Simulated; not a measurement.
# TaRu: the cost of one run

Method: DFT PBEsol, scalar-relativistic, plane waves, PAW.

1 further run of the same task is left out (set aside as unsound or not needed).

### 1 Starting point

Symmetry: Pm-3m, No. 221, cubic system. The conventional cell has a = 3.187 Å, b = 3.187 Å, c = 3.187 Å, α = 90.00°, β = 90.00°, γ = 90.00°. Ta (site symmetry m-3m) has 8 Ru at 2.76 Å as nearest neighbours. Around Ru (site symmetry m-3m) lie 8 Ta at 2.76 Å.

As a file:

```cif
data_structure
_symmetry_space_group_name_H-M 'Pm-3m'
_symmetry_Int_Tables_number 221
_cell_length_a 3.1870
_cell_length_b 3.1870
_cell_length_c 3.1870
_cell_angle_alpha 90.000
_cell_angle_beta 90.000
_cell_angle_gamma 90.000
_cell_volume 32.37
loop_
_atom_site_label
_atom_site_type_symbol
_atom_site_symmetry_multiplicity
_atom_site_Wyckoff_symbol
_atom_site_fract_x
_atom_site_fract_y
_atom_site_fract_z
_atom_site_occupancy
Ta1 Ta 1 b 0.50000 0.50000 0.50000 1
Ru1 Ru 1 a 0.00000 0.00000 0.00000 1
```

The structure comes from the Crystallography Open Database.

### 2 A distortion that keeps the symmetry

What differs from the listed cell: strain xx, yy, zz, yz, xz, xy = -1.0, -1.0, -1.0, +0.0, +0.0, +0.0 %.

File input.yaml:

```yaml
crystal:
  lattice:
    - [3.15468382, 0.0, 0.0]
    - [0.0, 3.15468382, 0.0]
    - [0.0, 0.0, 3.15468382]
  atoms:
    - { symbol: Ta, position: [0.5, 0.5, 0.5] }
    - { symbol: Ru, position: [0.0, 0.0, 0.0] }
basis:
  ecutwfc: 420
kpoints:
  mp_grid: { grid: [14, 14, 14] }
hamiltonian:
  xc: pbesol
scf:
  occupations: { method: gaussian, width: 0.1 }
output:
  forces: true
  stress: true
  eigenvalues: true
  populations: true
```

On the command line:

```sh
dft run input.yaml --threads 1 --pin off --max-ram 1331MiB --backend cpu --events-out ev --progress --plain --runs-dir out
```

Q: Estimate wall time and peak memory on 1 thread of an x86-64 CPU, shared host.

About 10 s, with a peak of 0.37 GiB.
